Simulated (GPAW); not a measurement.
The system is SrTe.

```
Te Sr
1.0
     4.08792    0.00000    0.00000
     0.00000    4.08792    0.00000
     0.00000    0.00000    4.08792
Te Sr
1 1
Direct
  0.50000 0.50000 0.50000
  0.00000 0.00000 0.00000
```

The cell comes from a database or a generator and needn't be the stable form of this composition.

Base run:

- Program: GPAW 26.7.0
- Functional: LDA
- Potentials or basis: the program's PAW data sets (release 1.2.1) made for this functional
- Cutoff: 600 eV
- Basis: pw
- k mesh: 7 × 7 × 7
- Occupations: gaussian, width 0.05 eV
- Spin: no spin polarisation

Its results: band gap on the k mesh 0.77 eV, direct; pressure -3.2 GPa.

Task: The run is repeated on the same cell with these changes: functional from LDA to RPBE; occupations from gaussian, width 0.05 eV to gaussian, width 0.02 eV. What comes out?

Result: Band gap on the k mesh 0.99 eV, direct; pressure 1.5 GPa.

Caveats: spin-orbit coupling is left out, which moves the levels of the heavy elements; an odd mesh through Γ misses points on the zone boundary, where band edges often lie.

Cost: of two timed runs behind this (inputs of 2 atoms), the shorter took 4.6 s of wall time and the longer 4.8 s, on one thread of AMD EPYC 9R45 (Zen 5). For example: RPBE single point, 4.6 s. The hosts were shared with other jobs, which can slow a run.
